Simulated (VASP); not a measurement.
Here is a VASP 6.6.1 calculation.

File INCAR:

```
SYSTEM = CdH2O2
ALGO = Normal
EDIFF = 1E-7
ENCUT = 520
GGA = PE
ISIF = 2
ISMEAR = 0
IVDW = 12
LASPH = .TRUE.
LCHARG = .FALSE.
LREAL = .FALSE.
LWAVE = .FALSE.
NBANDS = 21
NELM = 100
PREC = Accurate
SIGMA = 0.05
```

The input KPOINTS:

```
k-points
0
G
  9 9 6
  0 0 0
```

The input POSCAR:

```
CdH2O2
1.0
    3.5155259648      0.0000000000      0.0000000000
   -1.7577629824      3.0445347931      0.0000000000
    0.0000000000      0.0000000000      4.6429792900
Cd H O
1 2 2
Direct
    0.0000000000      0.0000000000      0.0000000000
    0.6666666667      0.3333333333      0.5509607200
    0.3333333333      0.6666666667      0.4490392800
    0.6666666667      0.3333333333      0.7593720000
    0.3333333333      0.6666666667      0.2406280000
```

Potentials or basis: VASP PAW PBE potentials, release 64 (Cd, H, O).

Launch:

```sh
$ cat potpaw_PBE.64/Cd/POTCAR potpaw_PBE.64/H/POTCAR potpaw_PBE.64/O/POTCAR > POTCAR
$ mpirun -np 1 vasp_std > vasp.out
```

**Question.** Predict the dispersion energy per atom.

**Answer.** -0.131 eV.

**Question.** Estimate the band gap on the k mesh.

**Answer.** 1.75 eV, indirect (least direct gap 2.09 eV).

**Question.** Estimate the pressure.

**Answer.** 2.1 GPa.

**Question.** Estimate the largest force.

**Answer.** 0.372 eV/Å.

Stress tensor (GPa, compression positive):
```
1.87 0.00 0.00
0.00 1.87 0.00
0.00 0.00 2.56
```

Caveat: an odd mesh through Γ misses points on the zone boundary, where band edges often lie. A hybrid or GW would open this gap; PBE tends to underestimate it.

The PBE+D3(BJ) single point behind this (5 atoms in its input) took 74 s on one MPI rank of Intel Xeon Platinum 8488C (Sapphire Rapids). The host was shared, so the time is rough.
